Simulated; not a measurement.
Wires are cut from relaxed bulk Ga2Au (Fm-3m, 18.78 Å³/atom, gap on the mesh 0.00 eV); atoms and period are relaxed, and energies count from that bulk.

These are results of an electronic-structure code, DFT PBEsol, scalar-relativistic, plane waves, PAW, not measurements.

Cutoff 420 eV, Gaussian smearing of 0.05 eV, energies at zero smearing, symmetry of each start kept, no spin polarisation.

```tsv
start	atoms	k mesh	excess energy (eV per host atom)	line energy (eV/Å)	period (Å)	gap on the mesh (eV)	highest filled level or Fermi level under vacuum (eV)
[001] wire, 12 host atoms a period	12	1×1×6	0.716	1.242	6.923	0.45	4.45
[001] wire, 18 host atoms a period	18	1×1×6	0.553	1.815	5.481	0	4.35
```

Spin-orbit coupling is left out, which matters for the bands of heavy elements.

Each run keeps its start's symmetry and one magnetic start, so lower states can exist.

Cost: 2 runs of about 36 core-minutes in all, on Intel Xeon 6975P-C (Granite Rapids) (shared hosts).